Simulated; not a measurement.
# Ni3Sn: properties at the relaxed cell, part 2 of 2

The task, for Ni3Sn: compute bands, density of states and charges, compare with the cell as listed and measure the bulk modulus from energies at several volumes.

DFT PBE, scalar-relativistic, plane waves, PAW. The steps go on from the part before.

**7. Volume × 1.06**

input.yaml reads:

```yaml
crystal:
  lattice:
    - [0.0, 3.0271995011, 3.0271995011]
    - [3.0271995011, 0.0, 3.0271995011]
    - [3.0271995011, 3.0271995011, 0.0]
  atoms:
    - { symbol: Ni, position: [0.5, 0.5, 0.5] }
    - { symbol: Ni, position: [0.25, 0.25, 0.25] }
    - { symbol: Ni, position: [0.75, 0.75, 0.75] }
    - { symbol: Sn, position: [0.0, 0.0, 0.0] }
basis:
  ecutwfc: 420
kpoints:
  mp_grid: { grid: [12, 12, 12] }
hamiltonian:
  xc: pbe
scf:
  occupations: { method: gaussian, width: 0.1 }
output:
  forces: true
  stress: true
  eigenvalues: true
```

Run with:

```
dft run input.yaml --threads 2 --pin off --max-ram 5120MiB --backend cpu --events-out ev --progress --plain --runs-dir out
```

What it wrote (excerpt; [...] marks lines left out):

```text
[...]
SCF converged after 7 iterations
Free energy (F): -23543.786160 eV
[...]
E sigma→0 (E₀):  -23543.779277 eV
Entropy (-TS):   -0.013767 eV (-3.442 meV/atom)
Fermi energy:    16.014858 eV
[...]
--- Forces (eV/Å), atoms counted from 1 ---
  atom   1  Ni     0.00000000    -0.00000000    -0.00000000
  atom   2  Ni    -0.00000000     0.00000000    -0.00000000
  atom   3  Ni    -0.00000000     0.00000000    -0.00000000
  atom   4  Sn    -0.00000000     0.00000000     0.00000000
[...]
--- Stress (GPa, compression-positive) ---
       -8.223716      -0.000000      -0.000000
       -0.000000      -8.223716       0.000000
       -0.000000       0.000000      -8.223716
  P = ⅓ Tr σ = -8.2237 GPa (-82.237 kbar)
--- Band table (eV; the first three rows and the last of 72) ---
[...]
```

It took 3.5 s on 2 threads of an Arm CPU, shared host; peak memory 0.42 GiB.

**8. The cell scaled to 0.91 of its volume**

input.yaml: that of step 7 with these lines changed.

```diff
@@ -2,5 +2,5 @@
   lattice:
-    - [0.0, 3.0271995011, 3.0271995011]
-    - [3.0271995011, 0.0, 3.0271995011]
-    - [3.0271995011, 3.0271995011, 0.0]
+    - [0.0, 2.8770862767, 2.8770862767]
+    - [2.8770862767, 0.0, 2.8770862767]
+    - [2.8770862767, 2.8770862767, 0.0]
   atoms:
```

Run with:

```
dft run input.yaml --threads 2 --pin off --max-ram 5120MiB --backend cpu --events-out ev --progress --plain --runs-dir out
```

What it wrote (excerpt; [...] marks lines left out):

```text
Warning: RAYON_NUM_THREADS=2 ignored (pool sized by the plan → 2); use --threads N
[...]
[... 4 set-up lines as earlier in the session ...]
[...]
Crystal: 4 atoms, lattice volume = 47.631 Å³
Basis set: ecut = 420 eV, 941 PW (Γ), exchange–correlation on 60×60×60 points (8 copies of the dense FFT grid, shifted against one another)
Bands: 41, of which v1, the nominal top of the filled ones, is band 34 counted from 1 (33 counted from 0)
[... 1 set-up line as earlier in the session ...]
Space group: Fm-3m (ITA 225), of the structure as read, at distance tolerance 3.6e-5 Å
k-points: 72 of 1728
[...]
SCF iter   1: F=—  HF=-23543.612025 eV  |F-HF|=—  |Δ(HF+E_count)|=         —  Δρ=3.45e-3  dr2=4.60e-3  ethr=1.77e-3  ⟨swp⟩=5.8  Hψ=10534  notcnv=0  defer=20
[...]
SCF iter   7: F=-23543.610958 eV  HF=-23543.610958 eV  |F-HF|=6.29e-9  |Δ(HF+E_count)|=   1.31e-8  Δρ=4.06e-6  dr2=6.74e-9  ethr=1.47e-10  ⟨swp⟩=7.9  Hψ=12965  notcnv=0
[...]
SCF converged after 7 iterations
Free energy (F): -23543.610958 eV
[...]
E sigma→0 (E₀):  -23543.605385 eV
Entropy (-TS):   -0.011147 eV (-2.787 meV/atom)
Fermi energy:    19.376212 eV
[...]
--- Forces (eV/Å), atoms counted from 1 ---
  atom   1  Ni     0.00000000    -0.00000000    -0.00000000
  atom   2  Ni     0.00000000     0.00000000     0.00000000
  atom   3  Ni     0.00000000     0.00000000     0.00000000
  atom   4  Sn    -0.00000000     0.00000000    -0.00000000
[...]
--- Stress (GPa, compression-positive) ---
       19.380166       0.000000      -0.000000
       -0.000000      19.380166       0.000000
       -0.000000       0.000000      19.380166
  P = ⅓ Tr σ = 19.3802 GPa (193.802 kbar)
--- Band table (eV; the first three rows and the last of 72) ---
[...]
```

Wall time 3.2 s (2 threads of an Arm CPU, shared host); peak memory 0.4 GiB.

**9. Point at V/V0 = 1.10**

input.yaml: that of step 8 with these lines changed.

```diff
@@ -2,5 +2,5 @@
   lattice:
-    - [0.0, 2.8770862767, 2.8770862767]
-    - [2.8770862767, 0.0, 2.8770862767]
-    - [2.8770862767, 2.8770862767, 0.0]
+    - [0.0, 3.0648083094, 3.0648083094]
+    - [3.0648083094, 0.0, 3.0648083094]
+    - [3.0648083094, 3.0648083094, 0.0]
   atoms:
```

Run with:

```
dft run input.yaml --threads 2 --pin off --max-ram 5120MiB --backend cpu --events-out ev --progress --plain --runs-dir out
```

What it wrote (excerpt; [...] marks lines left out):

```text
[...]
SCF converged after 7 iterations
Free energy (F): -23543.651037 eV
[...]
E sigma→0 (E₀):  -23543.643737 eV
Entropy (-TS):   -0.014601 eV (-3.650 meV/atom)
Fermi energy:    15.273655 eV
[...]
--- Forces (eV/Å), atoms counted from 1 ---
  atom   1  Ni     0.00000000    -0.00000000    -0.00000000
  atom   2  Ni     0.00000000     0.00000000     0.00000000
  atom   3  Ni     0.00000000     0.00000000     0.00000000
  atom   4  Sn    -0.00000000     0.00000000    -0.00000000
[...]
--- Stress (GPa, compression-positive) ---
      -12.291921      -0.000000       0.000000
        0.000000     -12.291921       0.000000
       -0.000000      -0.000000     -12.291921
  P = ⅓ Tr σ = -12.2919 GPa (-122.919 kbar)
--- Band table (eV; the first three rows and the last of 72) ---
[...]
```

Wall time 4 s (2 threads of an Arm CPU, shared host); peak memory 0.42 GiB.

**10. Volume × 0.88**

input.yaml: that of step 9 with these lines changed.

```diff
@@ -2,5 +2,5 @@
   lattice:
-    - [0.0, 3.0648083094, 3.0648083094]
-    - [3.0648083094, 0.0, 3.0648083094]
-    - [3.0648083094, 3.0648083094, 0.0]
+    - [0.0, 2.8451160052, 2.8451160052]
+    - [2.8451160052, 0.0, 2.8451160052]
+    - [2.8451160052, 2.8451160052, 0.0]
   atoms:
```

Run with:

```
dft run input.yaml --threads 2 --pin off --max-ram 5120MiB --backend cpu --events-out ev --progress --plain --runs-dir out
```

What it wrote (excerpt; [...] marks lines left out):

```text
[...]
SCF converged after 6 iterations
Free energy (F): -23543.377874 eV
[...]
E sigma→0 (E₀):  -23543.372498 eV
Entropy (-TS):   -0.010753 eV (-2.688 meV/atom)
Fermi energy:    20.186271 eV
[...]
--- Forces (eV/Å), atoms counted from 1 ---
  atom   1  Ni     0.00000000    -0.00000000    -0.00000000
  atom   2  Ni    -0.00000000    -0.00000000     0.00000000
  atom   3  Ni     0.00000000     0.00000000     0.00000000
  atom   4  Sn     0.00000000    -0.00000000    -0.00000000
[...]
--- Stress (GPa, compression-positive) ---
       28.464115      -0.000000       0.000000
       -0.000000      28.464115      -0.000000
        0.000000      -0.000000      28.464115
  P = ⅓ Tr σ = 28.4641 GPa (284.641 kbar)
--- Band table (eV; the first three rows and the last of 72) ---
[...]
```

It took 3.2 s on 2 threads of an Arm CPU, shared host; peak memory 0.4 GiB.

**11. Energy against volume**

```tsv
volume (Å³/atom)	energy above the lowest point (meV/atom)	pressure (GPa)	gap on the mesh (eV)
11.515	123.1	28.46	0.00
11.908	64.9	19.38	0.00
12.300	27.1	11.76	0.00
12.693	6.4	5.38	0.00
13.085	0.0	0.03	0.00
13.478	5.7	-4.46	0.00
13.871	21.4	-8.22	0.00
14.394	55.3	-12.29	0.00
```

**12. Results**

The summary covers parts 1 to 2.

```
                     quantity                                                            value
                          gap                                                     none (metal)
    states at the Fermi level                                             2.82 per eV per cell
                Bader charges                                    Ni -0.20 to -0.07, Sn +0.48 e
                  listed cell  2.9 meV/atom above the relaxed cell, -3.3 GPa, gap none (metal)
equilibrium volume of the fit                                                    13.09 Å³/atom
                 bulk modulus                                                          163 GPa
      its pressure derivative                                                              4.9
```

In words: There is no gap at this level. Of the projected weight within 0.25 eV of the Fermi level, the largest part is Ni 3d (81 %). Bader charges reach 0.5 e, so charge transfer in this metal is moderate. The listed cell costs 2.9 meV/atom and carries a pressure of -3.3 GPa at this level. The fit puts the minimum at 13.09 Å³/atom with B = 163 GPa and B' = 4.9. The final runs have no spin polarisation, so no magnetic state was tried and one may lie lower.
